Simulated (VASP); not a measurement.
Here is a VASP 6.6.1 calculation.

The input INCAR:

```
ALGO = Normal
EDIFF = 1E-6
ENCUT = 450
GGA = PS
ISIF = 2
ISMEAR = 0
LASPH = T
LCHARG = F
LORBIT = 11
LREAL = F
LWAVE = F
NELM = 150
PREC = Accurate
SIGMA = 0.05
```

Contents of KPOINTS:

```
k-points
0
Gamma
  8 8 2
```

Contents of POSCAR:

```
TaS2
1.0
    3.3140005200      0.0000000000      0.0000000000
   -1.6570002600      2.8700086400      0.0000000000
    0.0000000000      0.0000000000     12.0969990500
Ta S
2 4
Direct
    0.0000000000      0.0000000000      0.2500000000
    0.0000000000      0.0000000000      0.7500000000
    0.3333333333      0.6666666667      0.1212000000
    0.6666666667      0.3333333333      0.6212000000
    0.3333333333      0.6666666667      0.3788000000
    0.6666666667      0.3333333333      0.8788000000
```

Potentials or basis: VASP PAW PBE potentials, release 64 (Ta_pv, S).

Launch:

```console
$ cat potpaw_PBE.64/Ta_pv/POTCAR potpaw_PBE.64/S/POTCAR > POTCAR
$ mpirun -np 1 vasp_std > vasp.out
```

**Question.** What does it give for the largest force?

**Answer.** 0.086 eV/Å.

**Question.** Predict the pressure.

**Answer.** -1.4 GPa.

Stress tensor (GPa, compression positive):
```
-1.75  0.00  0.00
 0.00 -1.75  0.00
 0.00  0.00 -0.74
```

Caveat: the PAW data sets were made with another functional, which shifts forces and pressure a little; this functional lacks dispersion, which binds the layers, so the pressure and a relaxed spacing across them are unreliable. The run has no spin-orbit coupling, so splittings on Ta are missing.

Cost: the PBEsol single point behind this (6 atoms in its input) needed 24 s of wall time on one MPI rank of Intel Xeon 6975P-C (Granite Rapids). The host was shared, so the time is rough.
